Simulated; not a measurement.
The system is CuSe.

```xyz
12
Lattice="4.0208 0.0000 0.0000 -2.0104 3.4822 0.0000 0.0000 0.0000 17.4846" Properties=species:S:1:pos:R:3 pbc="T T T"
Se    0.0000    0.0000   16.2702
Se    0.0000    0.0000    7.5279
Se    0.0000    0.0000    1.2144
Se    0.0000    0.0000    9.9567
Se    0.0000    2.3214    4.3711
Se    2.0104    1.1607   13.1134
Cu    2.0104    1.1607   15.6009
Cu    0.0000    2.3214    6.8586
Cu    0.0000    2.3214    1.8837
Cu    2.0104    1.1607   10.6260
Cu    0.0000    2.3214   13.1134
Cu    2.0104    1.1607    4.3711
```

The cell comes from a database or a generator and needn't be the stable form of this composition.

* Program: an electronic-structure code
* Task: single point
* Functional: PBEsol
* Potentials or basis: built-in PAW
* Cutoff: 420 eV (not typed: the program's choice for these potentials)
* k mesh: 8 × 8 × 2
* Occupations: fermi-dirac, width 0.05 eV
* Spin: no spin polarisation

On this cell: pressure -3.5 GPa; largest force 0.036 eV/Å; band gap on the k mesh none (metal or under the smearing width).

The same run follows on a disturbed copy (atoms moved at random, drawn with an rms of 0.05 Å):

```
Se Cu
1.0
     4.02085    0.00000    0.00000
    -2.01042    3.48216    0.00000
     0.00000    0.00000   17.48459
Se Cu
6 6
Direct
  0.98730 0.98761 0.93197
  0.00427 0.99721 0.43077
  0.99197 0.99386 0.06946
  0.00282 0.99258 0.56808
  0.34756 0.68334 0.24831
  0.66447 0.32301 0.75032
  0.66566 0.32697 0.89182
  0.32643 0.66137 0.39272
  0.33429 0.66954 0.10631
  0.67238 0.32793 0.60734
  0.32475 0.65834 0.75036
  0.67269 0.34746 0.24824
```

Task: What changes?

Result: The energy (extrapolated to zero smearing) moves by +2.5 meV/atom; pressure -3.4 GPa; largest force 0.335 eV/Å; band gap on the k mesh none (metal or under the smearing width).

Forces on the atoms (eV/Å):
```
Se   0.133  0.096 -0.292
Se  -0.159 -0.038 -0.265
Se   0.082  0.112  0.117
Se   0.032  0.046  0.303
Se  -0.218 -0.079  0.151
Se  -0.229  0.046 -0.059
Cu  -0.117 -0.075  0.040
Cu   0.155  0.022 -0.108
Cu  -0.084 -0.131  0.078
Cu  -0.025 -0.029  0.023
Cu   0.217 -0.044  0.001
Cu   0.213  0.074  0.013
```

Stress tensor (GPa, compression positive):
```
-3.82 -0.12 -0.06
-0.12 -3.68 -0.04
-0.06 -0.04 -2.62
```

Caveats: the run has no spin polarisation; the PAW data sets come from PBE, with cores solved anew for the run's functional, which leaves a small shift of forces and pressure.

Timing: of two timed runs behind this (PBEsol single point; inputs of 12 atoms), the shorter took 18 s of wall time and the longer 1.7 min, on 4 threads of Arm Neoverse N1. Launch command: `dft run input.yaml --threads 4 --pin off --max-ram 11264MiB --backend cpu --events-out ev --progress --plain --runs-dir out`. The hosts were shared, and the program was a development build.
